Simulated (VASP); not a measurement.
The system is TiO.

```
Ti O
1.0
     4.98909    0.00000    0.00000
    -2.49454    4.32068    0.00000
     0.00000    0.00000    2.87331
Ti O
3 3
Direct
  0.00000 0.00000 0.00000
  0.33333 0.66667 0.50000
  0.66667 0.33333 0.50000
  0.00000 0.39444 0.00000
  0.39444 0.00000 0.00000
  0.60556 0.60556 0.00000
```

The cell comes from a database or a generator and needn't be the stable form of this composition.

- Program: VASP 6.6.1
- Task: single point
- Functional: PBE
- Potentials or basis: VASP PAW PBE potentials, release 64 (Ti_sv, O)
- Cutoff: 900 eV
- k mesh: 5 × 5 × 7
- Occupations: gaussian, width 0.02 eV
- Spin: no spin polarisation

On this cell: pressure 3.4 GPa; largest force 0.021 eV/Å; band gap on the k mesh none (metal or under the smearing width).

The same run follows on a disturbed copy (grid = ENCUT=900 k=5x5x7 ISMEAR=0 SIGMA=0.02 PREC=Accurate EDIFF=1e-08 LREAL=False ADDGRID=False LASPH=True; atoms moved at random, drawn with an rms of 0.1 Å):

```
CELL_PARAMETERS angstrom
4.98909 0.00000 0.00000
-2.49454 4.32068 0.00000
0.00000 0.00000 2.87331
ATOMIC_POSITIONS crystal
Ti 0.01602 0.00723 0.99496
Ti 0.32360 0.65681 0.49914
Ti 0.65712 0.32603 0.47406
O 0.99186 0.37584 0.02716
O 0.38710 0.98744 0.00937
O 0.60289 0.60456 0.01963
```

Question: What changes?

Answer: The energy (extrapolated to zero smearing) moves by +49.1 meV/atom; pressure 6.2 GPa; largest force 2.074 eV/Å; band gap on the k mesh none (metal or under the smearing width).

Forces on the atoms (eV/Å):
```
Ti  -1.133 -1.500  0.473
Ti   0.336  0.069  0.787
Ti   0.254  0.055  2.058
O   -0.318  0.896 -1.333
O    0.579  0.245 -0.834
O    0.282  0.236 -1.152
```

Stress tensor (GPa, compression positive):
```
 9.36 -2.52 -0.25
-2.52  5.55  0.25
-0.25  0.25  3.60
```

Caveats: semilocal functionals often make such compounds metallic where correlation or magnetic order opens a gap, which also shifts bond lengths.

Of two timed runs behind this (PBE single point; inputs of 6 atoms), the shorter took 75 s of wall time and the longer 6 min, on one MPI rank of Intel Xeon Platinum 8488C (Sapphire Rapids). Launch command: `mpirun -np 1 vasp_std > vasp.out`. The hosts were shared, so the times are rough.
